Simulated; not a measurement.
input.yaml

```yaml
crystal:
  lattice:
    - [7.7015734665, 0.0, 0.0]
    - [0.0, 10.8916696479, 0.0]
    - [0.0, 0.0, 25.7910800998]
  atoms:
    - { symbol: Ga, position: [0.25, 0.75, 0.3101847603] }
    - { symbol: Ga, position: [0.25, 0.25, 0.3101847603] }
    - { symbol: Ga, position: [0.75, 0.75, 0.3101847603] }
    - { symbol: Ga, position: [0.75, 0.25, 0.3101847603] }
    - { symbol: P, position: [0.5, 0.125, 0.3101847603] }
    - { symbol: P, position: [0.5, 0.625, 0.3101847603] }
    - { symbol: P, position: [0.0, 0.125, 0.3101847603] }
    - { symbol: P, position: [0.0, 0.625, 0.3101847603] }
    - { symbol: Ga, position: [0.5, 0.5, 0.3848382204] }
    - { symbol: Ga, position: [0.5, 0.0, 0.3848382204] }
    - { symbol: Ga, position: [0.0, 0.5, 0.3848382204] }
    - { symbol: Ga, position: [0.0, 0.0, 0.3848382204] }
    - { symbol: P, position: [0.75, 0.875, 0.3848382204] }
    - { symbol: P, position: [0.75, 0.375, 0.3848382204] }
    - { symbol: P, position: [0.25, 0.875, 0.3848382204] }
    - { symbol: P, position: [0.25, 0.375, 0.3848382204] }
    - { symbol: Ga, position: [0.7497739109, 0.2507338942, 0.4631030702] }
    - { symbol: Ga, position: [0.7501036383, 0.7509801587, 0.4631420874] }
    - { symbol: Ga, position: [0.2502307615, 0.2506181771, 0.4630527563] }
    - { symbol: Ga, position: [0.2499388936, 0.7510702786, 0.4631703706] }
    - { symbol: P, position: [7.98385e-05, 0.6274023137, 0.4598789325] }
    - { symbol: P, position: [-6.18736e-05, 0.1271355482, 0.4601704917] }
    - { symbol: P, position: [0.4999819815, 0.6273664286, 0.4600106599] }
    - { symbol: P, position: [0.5000267364, 0.1268414452, 0.4600195427] }
    - { symbol: Ga, position: [-0.000245054, -0.0316918974, 0.5198568174] }
    - { symbol: Ga, position: [0.0002806045, 0.4687932512, 0.5194583068] }
    - { symbol: Ga, position: [0.4999649264, -0.0303231479, 0.5207309274] }
    - { symbol: Ga, position: [0.5000789271, 0.4687261295, 0.5197151628] }
    - { symbol: P, position: [0.2499224061, 0.3618414088, 0.5424148926] }
    - { symbol: P, position: [0.2497133889, 0.861472243, 0.5425343585] }
    - { symbol: P, position: [0.7504372591, 0.3621685965, 0.5424465341] }
    - { symbol: P, position: [0.7500038429, 0.861211425, 0.542491376] }
    - { symbol: C, position: [0.4924804011, 0.2219215835, 0.6625622347] }
    - { symbol: C, position: [0.5239676259, 0.1107340684, 0.6278286139] }
    - { symbol: H, position: [0.3680700343, 0.2660864275, 0.6533419968] }
    - { symbol: H, position: [0.595227085, 0.2907792816, 0.6573552653] }
    - { symbol: H, position: [0.4902019557, 0.1952943186, 0.7036508522] }
    - { symbol: H, position: [0.421449219, 0.0413231486, 0.6323033427] }
    - { symbol: H, position: [0.6490422591, 0.066286146, 0.6359710273] }
    - { symbol: H, position: [0.5268864945, 0.1406036396, 0.5868119052] }
basis:
  ecutwfc: 420
kpoints:
  mp_grid: { grid: [2, 2, 1] }
hamiltonian:
  xc: pbe
  dispersion: d3bj
scf:
  occupations: { method: gaussian, width: 0.05 }
output:
  forces: true
  eigenvalues: true
  write_density: true
  volumetric_format: npy
efield:
  axis: 3
  dipole_correction: true
  ramp_width: 0.04
```

Run as
```bash
dft run input.yaml --threads 4 --pin off --max-ram 10240MiB --backend cpu --events-out ev --progress --plain --runs-dir out
```

The calculation used an electronic-structure code, DFT PBE+D3(BJ), scalar-relativistic, plane waves, PAW.

Abridged output (final results; tables in files aren't shown):

```
SCF 1 converged in 10 iterations: F = -73228.282021 eV  dr2 = 6.21e-8
SCF converged after 10 iterations
Free energy (F): -73228.282021 eV
Harris-Foulkes:  -73228.282021 eV  (|F-HF|=4.38e-8)
Internal energy: -73228.282021 eV  (E = F + TS)
E sigma→0 (E₀):  -73228.282021 eV
Fermi energy:    -0.830281 eV
Dipole field:    D = 0.001762 V/Å  (p = 0.021062 e·Å, saw-weighted, corrected)
Work function:   Φ+ = 4.5250 eV   Φ− = 4.5704 eV
Levels:          The Fermi level and band energies are counted from a zero that moves with the ramp; work functions are not
--- Per-component energies (eV) ---
  E_band       = -3401.673598
  E_kinetic    = 3220.235623
  E_local      = -233623.358728  (includes V_loc(G=0)·N_el)
  E_nonlocal   = 7399.551500
  E_hartree    = 114189.846536
  E_xc         = -2228.100776
  E_vxc        = -2071.922553  (∫ρ·V_xc dr)
  E_paw        = -41126.981336  (= ΣΔE_a)
  E_vpaw       = -6706.902664  (= ΣTr[D̂ρ^β])
  E_aug_tail   = -0.009936  (compensation charges beyond the density's cutoff)
  E_efield     = 0.000019  (sawtooth field / dipole correction)
  E_vefield    = 1.038098  (∫n·V_field dr)
  E_ewald      = 78948.070473
  E_disp       = -7.535395  (pairwise vdW)
  E_smearing   =  0.000000  (= −TS)
--- Forces (eV/Å), atoms counted from 1 ---
  atom   1  Ga    -0.00003725    -1.16350138     1.41243424
  atom   2  Ga     0.00733406    -1.17119035     1.41176717
  atom   3  Ga     0.00019851    -1.16236995     1.41350393
  atom   4  Ga    -0.00777992    -1.17201471     1.41092777
  atom   5  P      0.00066894     0.33671901    -1.38819776
  atom   6  P     -0.00010098     0.33341355    -1.38005724
  atom   7  P      0.00024687     0.33381458    -1.37805201
  atom   8  P     -0.00005321     0.33401260    -1.38442813
  atom   9  Ga    -0.00104050     0.34796966     0.14669880
  atom  10  Ga     0.00161564     0.35202834     0.14930800
  atom  11  Ga     0.00115291     0.34229243     0.13952981
  atom  12  Ga    -0.00108753     0.35367240     0.15121606
  atom  13  P     -0.00068052     0.48488179    -0.17935606
  atom  14  P      0.00018637     0.48181357    -0.17270167
  atom  15  P      0.00146190     0.48710508    -0.17595983
  atom  16  P     -0.00076563     0.47999738    -0.17595693
  atom  17  Ga    -0.00031642    -0.00020718     0.00013934
  atom  18  Ga    -0.00041390    -0.00022943     0.00010260
  atom  19  Ga     0.00039176    -0.00011475    -0.00021665
  atom  20  Ga     0.00010393     0.00009363    -0.00025620
  atom  21  P      0.00003846     0.00015041    -0.00008373
  atom  22  P      0.00003940     0.00018822     0.00012371
  atom  23  P      0.00012540    -0.00020022    -0.00029921
  atom  24  P     -0.00000957    -0.00041673    -0.00049789
  atom  25  Ga    -0.00011241     0.00000118     0.00035442
  atom  26  Ga     0.00020962    -0.00001061     0.00057714
  atom  27  Ga    -0.00010554     0.00069374    -0.00031005
  atom  28  Ga     0.00005788     0.00023795    -0.00040461
  atom  29  P     -0.00047675     0.00025245     0.00007212
  atom  30  P     -0.00003012     0.00003056    -0.00008992
  atom  31  P      0.00042362     0.00011204    -0.00016501
  atom  32  P      0.00026073     0.00048932     0.00040285
  atom  33  C     -0.00117140     0.00260725     0.01001034
  atom  34  C      0.00671268     0.00018759    -0.01125827
  atom  35  H      0.01067489    -0.00335391     0.00381414
  atom  36  H     -0.01094729    -0.00824714     0.00157035
  atom  37  H      0.00094262     0.00558968    -0.01795282
  atom  38  H      0.00717126     0.00513468    -0.00086469
  atom  39  H     -0.01200002     0.00458732    -0.00240567
  atom  40  H     -0.00288824    -0.00626995     0.01698268
--- Band table (eV) ---
  k-point 0: bands = ["-16.0407", "-16.0209", "-16.0193", "-16.0007", "-15.9517", "-15.9451", "-15.9387", "-15.9323", "-15.9322", "-15.9313", "-15.9288", "-15.9277", "-15.9256", "-15.9256", "-15.9226", "-15.9161", "-15.9074", "-15.9055", "-15.8955", "-15.8941", "-15.8896", "-15.8878", "-15.8825", "-15.8806", "-15.8733", "-15.8650", "-15.8633", "-15.8614", "-15.8584", "-15.8567", "-15.8357", "-15.8348", "-15.8300", "-15.8193", "-15.8095", "-15.8015", "-15.8002", "-15.7879", "-15.7877", "-15.7846", "-15.7775", "-15.7745", "-15.7743", "-15.7721", "-15.7699", "-15.7689", "-15.7652", "-15.7526", "-15.7412", "-15.7409", "-15.7393", "-15.7371", "-15.7353", "-15.7347", "-15.7265", "-15.7205", "-15.7 ...
  k-point 1: bands = ["-16.0394", "-16.0226", "-16.0177", "-16.0029", "-15.9513", "-15.9446", "-15.9379", "-15.9322", "-15.9320", "-15.9312", "-15.9300", "-15.9282", "-15.9259", "-15.9246", "-15.9231", "-15.9171", "-15.9074", "-15.9055", "-15.8955", "-15.8941", "-15.8895", "-15.8822", "-15.8806", "-15.8748", "-15.8735", "-15.8723", "-15.8709", "-15.8616", "-15.8584", "-15.8567", "-15.8356", "-15.8340", "-15.8278", "-15.8195", "-15.8096", "-15.8005", "-15.7982", "-15.7899", "-15.7866", "-15.7846", "-15.7772", "-15.7754", "-15.7743", "-15.7740", "-15.7685", "-15.7683", "-15.7666", "-15.7539", "-15.7409", "-15.7399", "-15.7393", "-15.7378", "-15.7343", "-15.7338", "-15.7232", "-15.7210", "-15.7 ...
  k-point 2: bands = ["-16.0283", "-16.0262", "-16.0133", "-16.0088", "-15.9490", "-15.9471", "-15.9349", "-15.9337", "-15.9306", "-15.9302", "-15.9278", "-15.9276", "-15.9160", "-15.9157", "-15.9143", "-15.9140", "-15.9109", "-15.9098", "-15.8953", "-15.8941", "-15.8825", "-15.8820", "-15.8773", "-15.8771", "-15.8755", "-15.8755", "-15.8631", "-15.8625", "-15.8609", "-15.8601", "-15.8490", "-15.8439", "-15.8145", "-15.8136", "-15.8099", "-15.8083", "-15.7945", "-15.7942", "-15.7877", "-15.7863", "-15.7797", "-15.7792", "-15.7669", "-15.7669", "-15.7627", "-15.7621", "-15.7603", "-15.7598", "-15.7497", "-15.7496", "-15.7477", "-15.7476", "-15.7278", "-15.7271", "-15.7243", "-15.7238", "-15.7 ...
  k-point 3: bands = ["-16.0283", "-16.0262", "-16.0134", "-16.0089", "-15.9490", "-15.9470", "-15.9352", "-15.9341", "-15.9298", "-15.9293", "-15.9284", "-15.9281", "-15.9160", "-15.9157", "-15.9143", "-15.9141", "-15.9105", "-15.9093", "-15.8954", "-15.8942", "-15.8796", "-15.8795", "-15.8782", "-15.8780", "-15.8753", "-15.8752", "-15.8696", "-15.8688", "-15.8581", "-15.8571", "-15.8481", "-15.8429", "-15.8141", "-15.8133", "-15.8086", "-15.8069", "-15.7937", "-15.7926", "-15.7914", "-15.7889", "-15.7780", "-15.7775", "-15.7664", "-15.7660", "-15.7636", "-15.7635", "-15.7623", "-15.7614", "-15.7486", "-15.7486", "-15.7484", "-15.7482", "-15.7274", "-15.7267", "-15.7237", "-15.7231", "-15.7 ...
```

Self-consistency was reached.

Time: 27 s on 4 threads of Intel(R) Xeon(R) 6975P-C (Granite Rapids), on a shared host, peak memory 7.6 GiB.